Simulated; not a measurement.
# Relaxation of ZrS3

All numbers below come from DFT r2SCAN, scalar-relativistic, plane waves, PAW. (500 eV cutoff, 6×8×4 k-mesh, Gaussian smearing of 0.02 eV, no spin polarisation)

What was changed: biaxial strain in the a-b plane, c and atoms relaxed: +1.0 %.

Command:

```bash
dft run input.yaml --threads 2 --pin off --max-ram 5120MiB --backend cpu --events-out ev --progress --plain --runs-dir out
```

Input:

```yaml
crystal:
  lattice:
    - [5.236914922, 0.0, 0.0]
    - [0.0, 3.6862144249, 0.0]
    - [-1.2087174253, 0.0, 9.1143572861]
  atoms:
    - { symbol: Zr, position: [0.284764143, 0.75, 0.6507822298] }
    - { symbol: Zr, position: [0.715235857, 0.25, 0.3492177702] }
    - { symbol: S, position: [0.8742985985, 0.75, 0.1776770522] }
    - { symbol: S, position: [0.1257014015, 0.25, 0.8223229478] }
    - { symbol: S, position: [0.2377678006, 0.25, 0.4472328729] }
    - { symbol: S, position: [0.7622321994, 0.75, 0.5527671271] }
    - { symbol: S, position: [0.5241755527, 0.25, 0.8216899394] }
    - { symbol: S, position: [0.4758244473, 0.75, 0.1783100606] }
basis:
  ecutwfc: 500
kpoints:
  mp_grid: { grid: [6, 8, 4] }
hamiltonian:
  xc: r2scan
scf:
  occupations: { method: gaussian, width: 0.02 }
output:
  forces: true
  stress: true
  eigenvalues: true
relax:
  adjacent_minimum: "off"
  f_tol: 0.008
  max_steps: 40
  cell: { stress_tol: 0.015, fix: [a, b, gamma] }
```

F is the free energy. Steps run on the plane waves of an earlier cell, but the last one, and at times one on the way, on a freshly chosen basis, so a repeated geometry can differ a little in energy. The held parts of the cell keep their stress, so P needn't end at zero.

Steps:

| step | F − F(1) (eV) | largest force component (eV/Å) | V (Å³/atom) | P (GPa) |
| --- | --- | --- | --- | --- |
| 1 | 0.0000 | 0.343 | 21.993 | -1.46 |
| 2 | -0.0053 | 0.073 | 22.026 | -0.73 |
| 3 | -0.0068 | 0.064 | 22.004 | -0.87 |
| 4 | -0.0075 | 0.006 | 22.005 | -0.92 |
| 5 | -0.0075 | 0.001 | 22.005 | -0.91 |
| 6 | -0.0075 | 0.001 | 22.005 | -0.91 |

Relaxed structure:

```cif
data_structure
_symmetry_space_group_name_H-M 'P 1'
_symmetry_Int_Tables_number 1
_cell_length_a 5.2369
_cell_length_b 3.6862
_cell_length_c 9.1991
_cell_angle_alpha 90.000
_cell_angle_beta 97.554
_cell_angle_gamma 90.000
_cell_volume 176.04
loop_
_atom_site_label
_atom_site_type_symbol
_atom_site_fract_x
_atom_site_fract_y
_atom_site_fract_z
_atom_site_occupancy
Zr1 Zr 0.28465 0.75000 0.65033 1
Zr2 Zr 0.71535 0.25000 0.34967 1
S1 S 0.87229 0.75000 0.17819 1
S2 S 0.12771 0.25000 0.82181 1
S3 S 0.23768 0.25000 0.44700 1
S4 S 0.76232 0.75000 0.55300 1
S5 S 0.52212 0.25000 0.82103 1
S6 S 0.47788 0.75000 0.17897 1
```

Symmetry: P2_1/m, No. 11, monoclinic system. The conventional cell has a = 5.237 Å, b = 3.686 Å, c = 9.199 Å, α = 90.00°, β = 97.55°, γ = 90.00°. Zr (site symmetry m) is surrounded by 8 S at 2.61 to 2.77 Å. S (site symmetry m) is surrounded by 1 S at 2.07 Å. S (site symmetry m) has 4 Zr at 2.61 to 2.77 Å as nearest neighbours. Around S (site symmetry m) lie 1 S at 2.07 Å.

The run converged. It took 2.3 min on 2 threads of Arm Neoverse V2 (shared host), peak memory 1 GiB.